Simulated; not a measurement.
Input file:

```yaml
crystal:
  lattice:
    - [-3.4443205752, 3.4443205752, 6.3110484273]
    - [3.4443205752, -3.4443205752, 6.3110484273]
    - [3.4443205752, 3.4443205752, -6.3110484273]
  atoms:
    - { symbol: Mg, position: [0.75, 0.25, 0.5] }
    - { symbol: Mg, position: [0.0, 0.0, 0.0] }
    - { symbol: Cd, position: [0.25, 0.75, 0.5] }
    - { symbol: Cd, position: [0.5, 0.5, 0.0] }
    - { symbol: Te, position: [0.6342909625, 0.5955818679, 0.474484793] }
    - { symbol: Te, position: [0.1210970749, 0.1598061695, 0.525515207] }
    - { symbol: Te, position: [0.8401938305, 0.3657090375, 0.9612909054] }
    - { symbol: Te, position: [0.4044181321, 0.8789029251, 0.0387090946] }
basis:
  ecutwfc: 420
kpoints:
  mp_grid: { grid: [6, 6, 6] }
hamiltonian:
  xc: pbe
scf:
  occupations: { method: gaussian, width: 0.02 }
output:
  forces: true
  stress: true
  eigenvalues: true
  write_density: true
  write_potential: true
  elf: true
  volumetric_format: npy
```

Command:
```bash
dft run input.yaml --threads 1 --pin off --max-ram 2560MiB --backend cpu --events-out ev --progress --plain --runs-dir out
```

Level of theory: DFT PBE, scalar-relativistic, plane waves, PAW.

Abridged output:

```
Pseudopotentials: kind: paw
Pseudopotential: Mg, paw, valence charge 10, recommended cutoff 420 eV (normal)
Pseudopotential: Cd, paw, valence charge 20, recommended cutoff 420 eV (normal)
Pseudopotential: Te, paw, valence charge 16, recommended cutoff 420 eV (normal)
Functional definition: PBE
Crystal: 8 atoms, lattice volume = 299.481 Å³
Basis set: ecut = 420 eV, 5873 PW (Γ), exchange–correlation on 108×108×108 points (8 copies of the dense FFT grid, shifted against one another)
Bands: 75, of which v1, the nominal top of the filled ones, is band 62 counted from 1 (61 counted from 0)
Symmetry: 4 space group operations
Space group: I-4 (ITA 82), of the structure as read, at distance tolerance 6.7e-5 Å
k-points: 36 of 216 (time reversal used)
Initial density: superposition of atomic densities (neutral atoms: chi_scale 0, normalization atom), corrected by the library's trained network
Initial wavefunctions: pseudopotential atomic-orbital guess
Functional: x = pbe(κ = 0.804, μ = 0.21951497), c = pbe(β = 0.06672455)
SCF iter   1: F=—  HF=-48281.036805 eV  |F-HF|=—  |Δ(HF+E_count)|=         —  Δρ=9.82e-4  dr2=6.19e-3  ethr=1.77e-3  ⟨swp⟩=7.2  Hψ=10663  notcnv=0  defer=22
SCF iter   2: F=—  HF=-48281.036377 eV  |F-HF|=—  |Δ(HF+E_count)|=   4.28e-4  Δρ=5.52e-4  dr2=1.92e-3  ethr=4.99e-6  ⟨swp⟩=2.1  Hψ=5048  notcnv=0  defer=258
SCF iter   3: F=—  HF=-48281.036405 eV  |F-HF|=—  |Δ(HF+E_count)|=   2.84e-5  Δρ=2.51e-4  dr2=1.55e-4  ethr=1.55e-6  ⟨swp⟩=2.0  Hψ=3619  notcnv=0  defer=258
SCF iter   4: F=—  HF=-48281.036396 eV  |F-HF|=—  |Δ(HF+E_count)|=   9.55e-6  Δρ=8.12e-5  dr2=2.99e-5  ethr=1.25e-7  ⟨swp⟩=2.0  Hψ=4491  notcnv=0  defer=258
SCF iter   5: F=—  HF=-48281.036372 eV  |F-HF|=—  |Δ(HF+E_count)|=   2.39e-5  Δρ=3.41e-5  dr2=6.70e-6  ethr=2.41e-8  ⟨swp⟩=2.0  Hψ=4566  notcnv=0  defer=258
SCF iter   6: F=—  HF=-48281.036375 eV  |F-HF|=—  |Δ(HF+E_count)|=   2.50e-6  Δρ=1.04e-5  dr2=5.70e-7  ethr=5.41e-9  ⟨swp⟩=2.0  Hψ=4566  notcnv=0  defer=258
SCF iter   7: F=-48281.036376 eV  HF=-48281.036376 eV  |F-HF|=8.74e-8  |Δ(HF+E_count)|=   1.14e-6  Δρ=3.74e-6  dr2=4.34e-8  ethr=8.06e-11  ⟨swp⟩=16.4  Hψ=23483  notcnv=0
SCF 1 converged in 7 iterations: F = -48281.036376 eV  dr2 = 4.34e-8
SCF converged after 7 iterations
Free energy (F): -48281.036376 eV
Harris-Foulkes:  -48281.036376 eV  (|F-HF|=8.74e-8)
Internal energy: -48281.036376 eV  (E = F + TS)
E sigma→0 (E₀):  -48281.036376 eV
Fermi energy:    5.402310 eV
--- Per-component energies (eV) ---
  E_band       = -3063.794929
  E_kinetic    = 1877.848052
  E_local      = -18575.041013  (includes V_loc(G=0)·N_el)
  E_nonlocal   = -981.732914
  E_hartree    = 9103.852914
  E_xc         = -904.831018
  E_vxc        = -929.487363  (∫ρ·V_xc dr)
  E_paw        = -27404.385751  (= ΣΔE_a)
  E_vpaw       = -2663.101395  (= ΣTr[D̂ρ^β])
  E_aug_tail   = -0.000732  (compensation charges beyond the density's cutoff)
  E_ewald      = -11396.745913
  E_smearing   =  0.000000  (= −TS)
--- Forces (eV/Å), atoms counted from 1 ---
  atom   1  Mg     0.00000000     0.00000000     0.00000000
  atom   2  Mg     0.00000000     0.00000000     0.00000000
  atom   3  Cd     0.00000000     0.00000000     0.00000000
  atom   4  Cd     0.00000000     0.00000000     0.00000000
  atom   5  Te     1.08188714     0.05687892    -0.17275053
  atom   6  Te    -1.08188714    -0.05687892    -0.17275053
  atom   7  Te    -0.05687892     1.08188714     0.17275053
  atom   8  Te     0.05687892    -1.08188714     0.17275053
--- Stress (GPa, compression-positive) ---
       -1.756249       0.000000       0.000000
        0.000000      -1.756249       0.000000
        0.000000       0.000000      -0.247150
  P = ⅓ Tr σ = -1.2532 GPa (-12.532 kbar)
--- Band table (eV; the first three rows and the last of 36) ---
  k-point 0: bands = ["-96.9533", "-96.9458", "-71.0655", "-70.3669", "-58.0314", "-58.0157", "-58.0081", "-58.0081", "-58.0059", "-58.0059", "-37.8375", "-37.8104", "-37.8104", "-37.1235", "-37.1208", "-37.1208", "-30.6721", "-30.6717", "-30.6715", "-30.6715", "-30.6672", "-30.6671", "-30.6671", "-30.6670", "-30.6419", "-30.6417", "-30.6417", "-30.6417", "-30.6359", "-30.6356", "-30.6354", "-30.6354", "-30.6267", "-30.6266", "-30.6265", "-30.6265", "-5.5281", "-5.0200", "-5.0200", "-4.9917", "-2.9408", "-2.9204", "-2.9204", "-2.8809", "-2.8732", "-2.8138", "-2.8006", "-2.6745", "-2.6745", "-2.6284", "1.1070", "1.7260", "2.1583", "2.9780", "3.0411", "3.0411", "3.0444", "3.5267", "3.5267", "4 ...
  k-point 1: bands = ["-96.9533", "-96.9458", "-71.0655", "-70.3669", "-58.0314", "-58.0157", "-58.0081", "-58.0081", "-58.0059", "-58.0059", "-37.8375", "-37.8104", "-37.8104", "-37.1235", "-37.1208", "-37.1208", "-30.6720", "-30.6717", "-30.6715", "-30.6715", "-30.6672", "-30.6671", "-30.6671", "-30.6670", "-30.6419", "-30.6417", "-30.6417", "-30.6416", "-30.6359", "-30.6355", "-30.6354", "-30.6354", "-30.6267", "-30.6266", "-30.6265", "-30.6265", "-5.4705", "-5.0485", "-5.0446", "-4.9971", "-2.9410", "-2.9236", "-2.9133", "-2.8789", "-2.8711", "-2.8149", "-2.8005", "-2.6964", "-2.6861", "-2.6304", "1.1485", "1.6932", "2.1427", "2.9354", "2.9517", "2.9878", "3.3496", "3.7349", "3.7983", "3 ...
  k-point 2: bands = ["-96.9533", "-96.9458", "-71.0655", "-70.3669", "-58.0314", "-58.0157", "-58.0081", "-58.0081", "-58.0059", "-58.0059", "-37.8375", "-37.8104", "-37.8104", "-37.1235", "-37.1208", "-37.1208", "-30.6719", "-30.6717", "-30.6716", "-30.6715", "-30.6673", "-30.6671", "-30.6670", "-30.6669", "-30.6418", "-30.6418", "-30.6417", "-30.6416", "-30.6359", "-30.6355", "-30.6355", "-30.6354", "-30.6267", "-30.6266", "-30.6265", "-30.6265", "-5.3300", "-5.1030", "-5.0923", "-5.0329", "-2.9387", "-2.9292", "-2.8859", "-2.8740", "-2.8661", "-2.8171", "-2.7997", "-2.7437", "-2.6998", "-2.6520", "1.1742", "1.5190", "1.9948", "2.6908", "2.8980", "3.5467", "3.6005", "3.7173", "4.0363", "4 ...
  k-point 35: bands = ["-96.9533", "-96.9458", "-71.0655", "-70.3669", "-58.0314", "-58.0157", "-58.0081", "-58.0081", "-58.0059", "-58.0059", "-37.8375", "-37.8104", "-37.8104", "-37.1235", "-37.1208", "-37.1208", "-30.6720", "-30.6717", "-30.6715", "-30.6715", "-30.6673", "-30.6671", "-30.6671", "-30.6669", "-30.6419", "-30.6417", "-30.6417", "-30.6417", "-30.6360", "-30.6355", "-30.6354", "-30.6354", "-30.6267", "-30.6266", "-30.6265", "-30.6265", "-5.2626", "-5.2573", "-5.0212", "-5.0212", "-2.9022", "-2.9022", "-2.8902", "-2.8845", "-2.8692", "-2.8129", "-2.7950", "-2.7931", "-2.7125", "-2.7125", "1.1935", "1.4674", "2.8187", "2.8551", "3.4871", "3.4871", "3.6030", "3.7039", "3.8155", " ...
```

The run converged.

Time: 110 s on 1 thread of Arm Neoverse V2, with other jobs on the host, peak memory 0.92 GiB.